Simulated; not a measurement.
All numbers below come from DFT PBE, scalar-relativistic, plane waves, PAW. All cells share a 420 eV cutoff and Γ-centred k meshes spaced at most 0.3 Å⁻¹ (0.19 for metals, 2π included).

These are static lattice energies at zero pressure. Larger cells and other orderings weren't all tried, so the list isn't exhaustive. The k mesh leaves about 4 meV/atom of noise in metals. No run is spin-polarised.

(1) Order these relaxed structures of BaSi₆ by energy, lowest first, with the energy over the lowest of them.
A.

```cif
data_structure
_symmetry_space_group_name_H-M 'Cmcm'
_symmetry_Int_Tables_number 63
_cell_length_a 4.4782
_cell_length_b 10.4559
_cell_length_c 12.0280
_cell_angle_alpha 90.000
_cell_angle_beta 90.000
_cell_angle_gamma 90.000
_cell_volume 563.20
loop_
_atom_site_label
_atom_site_type_symbol
_atom_site_symmetry_multiplicity
_atom_site_Wyckoff_symbol
_atom_site_fract_x
_atom_site_fract_y
_atom_site_fract_z
_atom_site_occupancy
Ba1 Ba 4 c 0.00000 0.27764 0.75000 1
Si1 Si 8 f 0.00000 0.24576 0.03753 1
Si2 Si 8 f 0.50000 0.06114 0.85228 1
Si3 Si 8 f 0.00000 0.02197 0.09814 1
```

B.

```cif
data_structure
_symmetry_space_group_name_H-M 'Pm-3m'
_symmetry_Int_Tables_number 221
_cell_length_a 5.8188
_cell_length_b 5.8188
_cell_length_c 5.8188
_cell_angle_alpha 90.000
_cell_angle_beta 90.000
_cell_angle_gamma 90.000
_cell_volume 197.01
loop_
_atom_site_label
_atom_site_type_symbol
_atom_site_symmetry_multiplicity
_atom_site_Wyckoff_symbol
_atom_site_fract_x
_atom_site_fract_y
_atom_site_fract_z
_atom_site_occupancy
Ba1 Ba 1 a 0.00000 0.00000 0.00000 1
Si1 Si 6 f 0.50000 0.50000 0.19753 1
```

## Answers

(1) A (0 meV/atom), B (596 meV/atom).

Time and hardware: 4 of the runs behind this (PBE cell relaxation) needed 8.6 s to 11 min of wall time each, on one thread of Arm Neoverse N1 or Intel Xeon Platinum 8259CL (Skylake/Cascade Lake), where recorded. Launch command of the longest: `dft run input.yaml --threads 1 --pin off --max-ram 2560MiB --backend cpu --events-out ev --progress --plain --runs-dir out`. Some hosts were shared with other jobs. The program was a development build.
